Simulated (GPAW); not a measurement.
Set up this calculation in GPAW 26.7.0, as an ASE script.

```yaml
Task: relaxation of cell and atoms
Functional: PBE
Potentials_or_basis: GPAW PAW data sets (gpaw-data 1.2.1)
Cutoff: 600 eV
Basis: pw
k_mesh: 8 × 8 × 8
Occupations: fermi-dirac, width 0.05 eV
Spin: no spin polarisation
Maxiter: 150
Optimizer: LBFGS
Fmax: 0.02 eV/Å
Max_steps: 60
Convergence: density=1e-05 forces=0.0001
```

The system is SnSe.

```
CELL_PARAMETERS angstrom
0.00000 3.01000 3.01000
3.01000 0.00000 3.01000
3.01000 3.01000 0.00000
ATOMIC_POSITIONS crystal
Sn 0.00000 0.00000 0.00000
Se 0.50000 0.50000 0.50000
```

Measurements of this composition are mostly on another form, of space group No. 62.

These files were run (other wordings do the same):

run.py

```python
from ase import Atoms
from ase.filters import FrechetCellFilter
from ase.io import write
from ase.optimize import LBFGS
from gpaw import GPAW, PW

atoms = Atoms(['Sn', 'Se'],
              cell=[[0.0, 3.01, 3.01],
                    [3.01, 0.0, 3.01],
                    [3.01, 3.01, 0.0]],
              scaled_positions=[[0.0, 0.0, 0.0],
                                [0.5, 0.5, 0.5]],
              pbc=True)

calc = GPAW(mode=PW(600),
            xc='PBE',
            kpts={'size': (8, 8, 8), 'gamma': True},
            occupations={'name': 'fermi-dirac', 'width': 0.05},
            nbands=19,
            convergence={'density': 1e-05, 'forces': 0.0001},
            maxiter=150,
            txt='gpaw.txt')
atoms.calc = calc
opt = LBFGS(FrechetCellFilter(atoms), trajectory='relax.traj', logfile='-')
done = opt.run(fmax=0.02, steps=60)
calc.write('gs.gpw')
write('result.traj', atoms)
print('Converged:', done)
print('Cell:', atoms.cell.cellpar().round(4))
print('Volume:', round(atoms.get_volume(), 4))
print(atoms.get_scaled_positions().round(5))
```

Potentials or basis: GPAW PAW data sets (gpaw-data 1.2.1), pw.

The run is started by

```sh
$ OMP_NUM_THREADS=1 python run.py
```

Results of the run:

The relaxed volume is 27.68 Å³/atom, the relaxed cell is a = 4.278 Å, b = 4.278 Å, c = 4.278 Å, α = 60.00°, β = 60.00°, γ = 60.00° and the space group after relaxing (to 0.05 Å) is Fm-3m (No. 225). The energy gained by relaxing is 1.0 meV/atom and the ionic steps are 3. The pressure after relaxing is 0.0 GPa and the band gap on the k mesh is 0.53 eV, direct.

Caveat: the real-space grid changes only in steps as the cell moves; spin-orbit coupling is left out, which moves the levels of the heavy elements.

Wall time 50 s on 1 thread of Arm Neoverse V1, on a shared host, peak memory 0.2 GiB.
